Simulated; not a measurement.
**SrWO4: properties at the relaxed cell**

An exercise on one series of results from a longer session: the logs are not shown, and one member is left open.

Program: an electronic-structure code. Level of theory: DFT PBE, scalar-relativistic, plane waves, PAW. These are calculated values, not measurements.

### Starting point

It takes space group I4_1/a (No. 88, tetragonal). Conventional cell: a = 5.488 Å, b = 5.488 Å, c = 12.126 Å, α = 90.00°, β = 90.00°, γ = 90.00°. Sr (site symmetry -4) is surrounded by 8 O at 2.61 to 2.65 Å. W (site symmetry -4) is surrounded by 4 O at 1.80 Å. Around O (site symmetry 1) lie 1 W at 1.80 Å.

Coordinates:

```cif
data_structure
_symmetry_space_group_name_H-M 'I4_1/a:1'
_symmetry_Int_Tables_number 88
_cell_length_a 5.4876
_cell_length_b 5.4876
_cell_length_c 12.1260
_cell_angle_alpha 90.000
_cell_angle_beta 90.000
_cell_angle_gamma 90.000
_cell_volume 365.15
loop_
_atom_site_label
_atom_site_type_symbol
_atom_site_symmetry_multiplicity
_atom_site_Wyckoff_symbol
_atom_site_fract_x
_atom_site_fract_y
_atom_site_fract_z
_atom_site_occupancy
Sr1 Sr 4 a 0.00000 0.50000 0.25000 1
W1 W 4 b 0.50000 0.00000 0.25000 1
O1 O 16 f 0.73666 0.36309 0.08174 1
```

It goes back to an entry of the Materials Project.

This cell was relaxed beforehand with the same method: volume 15.21 Å³/atom, gap on the mesh 4.45 eV.

Set-up of the first run:

Input file input.yaml:

```yaml
crystal:
  lattice:
    - [-2.7160593993, 2.7160593993, 6.0017299939]
    - [2.7160593993, -2.7160593993, 6.0017299939]
    - [2.7160593993, 2.7160593993, -6.0017299939]
  atoms:
    - { symbol: Sr, position: [0.75, 0.25, 0.5] }
    - { symbol: Sr, position: [0.0, 0.0, 0.0] }
    - { symbol: W, position: [0.25, 0.75, 0.5] }
    - { symbol: W, position: [0.5, 0.5, 0.0] }
    - { symbol: O, position: [0.4448280522, 0.8184013171, 0.0997510507] }
    - { symbol: O, position: [0.5684013171, 0.9686502664, 0.8735732649] }
    - { symbol: O, position: [0.0950770015, 0.6948280522, 0.1264267351] }
    - { symbol: O, position: [0.7186502664, 0.3450770015, 0.9002489493] }
    - { symbol: O, position: [0.0313497336, 0.9049229985, 0.5997510507] }
    - { symbol: O, position: [0.6549229985, 0.5551719478, 0.3735732649] }
    - { symbol: O, position: [0.1815986829, 0.2813497336, 0.6264267351] }
    - { symbol: O, position: [0.3051719478, 0.4315986829, 0.4002489493] }
basis:
  ecutwfc: 420
kpoints:
  mp_grid: { grid: [6, 6, 6] }
hamiltonian:
  xc: pbe
scf:
  occupations: { method: gaussian, width: 0.02 }
output:
  forces: true
  stress: true
  eigenvalues: true
  write_density: true
  write_potential: true
  elf: true
  volumetric_format: npy
relax:
  adjacent_minimum: "off"
  f_tol: 0.01
  max_steps: 30
  cell: { stress_tol: 0.1, fix: [volume] }
```

Launch:

```console
$ dft run input.yaml --threads 4 --pin off --max-ram 10240MiB --backend cpu --events-out ev --progress --plain --runs-dir out
```

Among the steps run: Volume × 0.97; The cell scaled to 1.03 of its volume; The cell scaled to 0.94 of its volume; Point at V/V0 = 1.06; Point at V/V0 = 0.91; Point at V/V0 = 1.10; Point at V/V0 = 0.88.

One of the session's tables, all rows but one given; the rest of the session is left out.

It belongs to the step «Energy against volume». 

| volume (Å³/atom) | energy above the lowest point (meV/atom) | pressure (GPa) | gap on the mesh (eV) |
| --- | --- | --- | --- |
| 13.389 | 55.3 | 10.91 | 4.43 |
| 13.845 | 29.3 | 7.47 | 4.43 |
| 14.302 | 12.3 | 4.55 | 4.43 |
| 14.758 | ? | ? | ? |
| 15.215 | 0.0 | 0.03 | 4.45 |
| 15.671 | 2.4 | -1.70 | 4.45 |
| 16.128 | 9.4 | -3.14 | 4.46 |
| 16.736 | 24.3 | -4.68 | 4.47 |

Q: Estimate the row for volume (Å³/atom) = 14.758 from the others.

Worked estimate for «energy above the lowest point (meV/atom)». A straight line through the neighbours (14.302, 12.3) and (15.215, 0.0) gives 12.3 + (0.0 − 12.3) × (14.758 − 14.302) / (15.215 − 14.302) = 6.2; a parabola fitted to 4 rows on both sides gives 2.9.

As computed: energy above the lowest point (meV/atom): 2.9; pressure (GPa): 2.09; gap on the mesh (eV): 4.44. In «energy above the lowest point (meV/atom)» the line misses by +3.3 and the parabola by 0.0.

Wall-clock times with 12 atoms in the input, where recorded: PBE fixed-volume relaxation (7 runs), 46 to 65 s each; PBE cell relaxation, 1.7 min. They ran on 4 threads of Intel Xeon Platinum 8259CL (Skylake/Cascade Lake). The times give a sense of scale, and aren't a controlled comparison. The hosts were shared, and the program was a development build.
